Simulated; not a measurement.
# CdBiClO₂: reading a single point

```
CELL_PARAMETERS angstrom
7.60953 0.00000 0.00000
0.00000 4.15156 0.00000
-1.21453 0.00000 5.95414
ATOMIC_POSITIONS crystal
O 0.86400 0.25000 0.51300
O 0.13600 0.75000 0.48700
O 0.40000 0.25000 0.55500
O 0.60000 0.75000 0.44500
Cl 0.81820 0.75000 0.03600
Cl 0.18180 0.25000 0.96400
Cd 0.90920 0.75000 0.66370
Cd 0.09080 0.25000 0.33630
Bi 0.59540 0.25000 0.31010
Bi 0.40460 0.75000 0.68990
```

Single point with PBE, no spin polarisation. Cutoff 420 eV, PAW datasets, 4×6×5 Γ-centred k mesh, fermi-dirac filling (width 0.1 eV).

Forces: The largest is on O3 (and as large on other atoms): 1.04 eV/Å, components (0.77, 0.00, -0.71). It makes 107° with the line to a nearest neighbour, Bi10 at 2.23 Å.
Band edges: Within 0.7 eV of the edges, the states project mainly on O p (67 %) and Cl p (16 %) below the gap and on Bi p (50 %), O p (15 %) and Cd s (14 %) above it.
Stress: The pressure is 3.3 GPa (compression positive), so with the atoms held at these fractions the cell would first expand; the forces are large, so a full relaxation may end otherwise. The principal stresses 1.3, 3.5, 5.0 GPa differ, so its shape would change too.
Electronic structure: The gap is 2.96 eV, indirect (the least direct gap found is 3.14 eV). A semilocal functional usually gives too small a gap.
Contacts: O–Bi at 2.17 Å: least valence density 0.66 e/Å³ and ELF 0.30 there. O–Cd at 2.21 Å: least valence density 0.47 e/Å³ and ELF 0.14 there. Cl–Cd at 2.49 Å: least valence density 0.41 e/Å³ and ELF 0.16 there. Both are smooth PAW fields, read partly inside the augmentation spheres.

Origin: a database entry at a rescaled volume. Caveats: no spin-orbit coupling, which can shift this gap by tenths of an eV.

Run time, from a saved density: 66 s on 1 thread of Arm Neoverse V1 (shared host), peak memory 0.83 GiB. The time holds forces, stress, DOS, bands, ELF.
